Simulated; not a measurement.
# E(M) for GdMg3 (Fm-3m)

```
Gd Mg
1.0
     0.00000    3.65500    3.65500
     3.65500    0.00000    3.65500
     3.65500    3.65500    0.00000
Gd Mg
1 3
Direct
  0.00000 0.00000 0.00000
  0.50000 0.50000 0.50000
  0.25000 0.25000 0.25000
  0.75000 0.75000 0.75000
```

Geometry: a structure as deposited in COD; nothing is relaxed.

Functional, mesh and filling: PBE, 6×6×6 k mesh, Fermi–Dirac smearing of 0.03 eV. PAW means the program on its default frozen-core files; LAPW is all-electron LAPW. Site moments are integrated in spheres about the atoms, whose radii differ between the methods. Start moments of the first PAW run (μB): Gd1 7.

Each run fixes M = N↑ − N↓ with two Fermi levels; the holding field B = (E_F↑ − E_F↓)/2μB is the slope of the free energy against M over μB. Energies count from each method's free run. The held moment starts on the atoms that carry the free run's moments.

The free PAW run: Site moments (μB): Gd1 7.04, Mg2 -0.03, Mg3 0.01, Mg4 0.01. Cell moment 7.18 μB.

```
M (μB/cell)  ΔF PAW (meV/cell)  ΔF LAPW (meV/cell)  B, PAW (T)  largest site moment, PAW (μB)  pressure, PAW (GPa)
       6.11             +207.4              +206.1           ?                           6.73                  1.1
       7.90             +113.9              +114.4       +5276                           7.25                  1.0
       8.62             +394.6                   –       +8018                           7.44                  1.6
       9.70             +946.6                   –      +10939                           7.69                    ?
```

**Question.** Give the missing entry: row "9.70", column "pressure, PAW (GPa)".

**Answer.** 2.5.

**Question.** Give the missing entry: row "6.11", column "B, PAW (T)".

**Answer.** -7599.

**Question.** Check μB·B = dF/dM between M = 7.90 and 8.62 μB with the PAW numbers.

**Answer.** ΔF/ΔM = +280.7 meV / 0.72 = +389.9 meV per μB, which is +6735 T with μB = 0.05788 meV/T. The mean of the two holding fields is +6647 T. The slope equals the mean of B over the step, so the two agree where B(M) is nearly straight between its ends, and here they lie within a tenth of each other.

Separate runs put a uniform field on the spins (g = 2):

| field (T) | M PAW (μB/cell) |
| --- | --- |
| 500 | 7.263 |
| 1000 | 7.317 |

Without U a semilocal functional puts the f levels too near the Fermi level, which can change moments and the order of magnetic states; site and cell moments are spin moments. Spin–orbit coupling is left out although heavy atoms are present. With open f shells a run can end in a state that isn't the lowest. The magnetic state is the one that this cell and start allow. It needn't be the compound's measured order, which may need a larger cell or be absent. Left out because they would open the f shell, whose fillings are many: PAW, total moment held at 0 μB; PAW, total moment held at 1.8 μB; PAW, total moment held at 3.59 μB; PAW, total moment held at 5.03 μB; and 1 more. Left out because they may lie on a higher state: PAW, no spin polarisation; LAPW, no spin polarisation.

Timing: 10 timed runs behind this (inputs of 4 atoms) took 2.4 to 9.1 s of wall time each (median 3.1 s), on 2 threads of Intel Xeon 6975P-C (Granite Rapids). Launch command: `dft run input.yaml --threads 2 --pin off --max-ram 6144MiB --backend cpu --events-out ev --progress --plain --runs-dir out`. The hosts were shared, and the program was a development build.
